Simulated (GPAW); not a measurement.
Runs of GPAW 26.7.0 on Zr. The structure is hexagonal, space group P6_3/mmc (No. 194). Conventional cell: a = 3.232 Å, b = 3.232 Å, c = 5.147 Å, α = 90.00°, β = 90.00°, γ = 120.00°. Zr (site symmetry -6m2) is surrounded by 12 Zr at 3.18 to 3.23 Å. 

| level | potentials or basis | optimizer | fmax | max steps | gap on the mesh (eV) | pressure (GPa) | relaxed volume (Å³/atom) |
| --- | --- | --- | --- | --- | --- | --- | --- |
| RPBE | the program's PAW data sets (release 1.2.1) made for this functional, pw | FIRE | 0.02 eV/Å | 100 | none | 0.0 | (a) |
| revPBE | the program's PAW data sets (release 1.2.1) made for this functional, pw | BFGS | 0.01 eV/Å | 60 | none | 0.0 | 23.75 |
| PBE+D3(BJ) | GPAW PAW data sets (gpaw-data 1.2.1), pw | FIRE | 0.01 eV/Å | 40 | none | 0.0 | 22.39 |
| revPBE+D4 | the program's PAW data sets (release 1.2.1) made for this functional, pw | BFGS | 0.02 eV/Å | 60 | none | -0.1 | 23.28 |
| PBE+D3 | GPAW PAW data sets (gpaw-data 1.2.1), pw | BFGS | 0.02 eV/Å | 60 | none | 0.1 | (b) |

Alike in all rows: task relaxation of cell and atoms; no spin polarisation; cell relaxed; k mesh 7 × 7 × 4; cutoff (eV) 600; smearing fermi-dirac 0.05 eV.

Task: Fill in the values left out.

Result: (a) 23.93; (b) 22.44.

Caveats: the real-space grid changes only in steps as the cell moves; pairwise dispersion overbinds metals, which lowers pressure and volume (some runs).

A k mesh can miss the band edges, and the runs leave out spin-orbit coupling on Zr.

A gap of «none» marks a metal or a gap under the smearing width.

Wall-clock times with 2 atoms in the input: revPBE+D4 cell relaxation, 16 s; PBE+D3 cell relaxation, 25 s; revPBE cell relaxation, 27 s; RPBE cell relaxation, 37 s; PBE+D3(BJ) cell relaxation, 43 s. They ran on one thread of Intel Xeon Platinum 8559C (Emerald Rapids). Each time covers all that its run computed. The hosts were shared, so the times are rough.
